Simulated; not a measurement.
## LaSi$_{3}$Ir: frozen-core PAW against all-electron methods

```yaml
crystal:
  lattice:
    - [-2.13900, 2.13900, 4.91500]
    - [2.13900, -2.13900, 4.91500]
    - [2.13900, 2.13900, -4.91500]
  atoms:
    - { symbol: La, position: [0.00000, 0.00000, 0.00000] }
    - { symbol: Si, position: [0.76150, 0.26150, 0.50000] }
    - { symbol: Si, position: [0.26150, 0.76150, 0.50000] }
    - { symbol: Si, position: [0.41120, 0.41120, 0.00000] }
    - { symbol: Ir, position: [0.65530, 0.65530, 0.00000] }
```

Atom numbers follow the list: La1, Si2, Si3, Si4, Ir5.

The conventional cell has a = 4.278 Å, b = 4.278 Å, c = 9.830 Å, α = 90.00°, β = 90.00°, γ = 90.00°. La (atom 1) is surrounded by 12 Si at 3.15 to 3.34 Å and 5 Ir at 3.39 Å. Around Si (atom 2) lie 2 Ir at 2.38 Å and 2 Si at 2.60 Å. Si (atom 4) is surrounded by 1 Ir at 2.40 Å and 4 Si at 2.60 Å. Ir (atom 5) is surrounded by 5 Si at 2.38 to 2.40 Å.

The cell is COD entry 1534501, as deposited and not checked against the literature; nothing was relaxed.

Spin–orbit coupling is left out, though it moves levels of the heavy atoms by tenths of an eV or more.

Levels of theory: DFT, PBE, PAW with the program's default frozen-core files, scalar-relativistic; DFT, PBE, all-electron PAW with datasets made for the crystal, scalar-relativistic; DFT, PBE, all-electron LAPW, scalar-relativistic.

For PAW: a Γ-centred 10×10×10 k mesh, Fermi–Dirac smearing of 0.03 eV, cutoff 420 eV, no spin polarisation. The crystal-made all-electron datasets (AE datasets) take a cutoff of 340 eV at this cell. LAPW targets a basis error of 0.5 meV/atom. The runs share mesh, smearing and spin set-up. Plane-wave (PAW) pressures include the program's estimate of the Pulay term.

Stress and pressure are positive in compression.

Levels count from the Fermi level.

| quantity | PAW | AE datasets | LAPW |
| --- | --- | --- | --- |
| pressure (GPa) | 2.41 | 2.43 | 2.43 |
| stress xx (GPa) | 2.55 | 2.58 | 2.58 |
| stress zz (GPa) | 2.11 | 2.12 | 2.12 |
| force on La1, z (eV/Å) | -0.102 | -0.101 | -0.101 |
| force on Si2, z (eV/Å) | 0.214 | 0.216 | 0.216 |
| force on Si4, z (eV/Å) | 0.062 | 0.061 | 0.061 |
| force on Ir5, z (eV/Å) | -0.388 | -0.391 | -0.391 |
| highest filled level at Γ (eV) | -1.675 | -1.675 | -1.675 |
| lowest empty level at Γ (eV) | 0.086 | 0.086 | 0.086 |
| highest filled level at S0 (eV) | -0.226 | -0.226 | -0.226 |
| lowest empty level at S0 (eV) | 0.662 | 0.662 | 0.662 |

Cost: 3 timed runs behind this (inputs of 5 atoms) needed 78 s to 5.1 min of wall time each, on 2 threads of Intel Xeon Platinum 8488C (Sapphire Rapids). Launch command: `dft run input.yaml --threads 2 --pin off --max-ram 6144MiB --backend cpu --events-out ev --progress --plain --runs-dir out`. The hosts were shared with other jobs. The program was a development build.
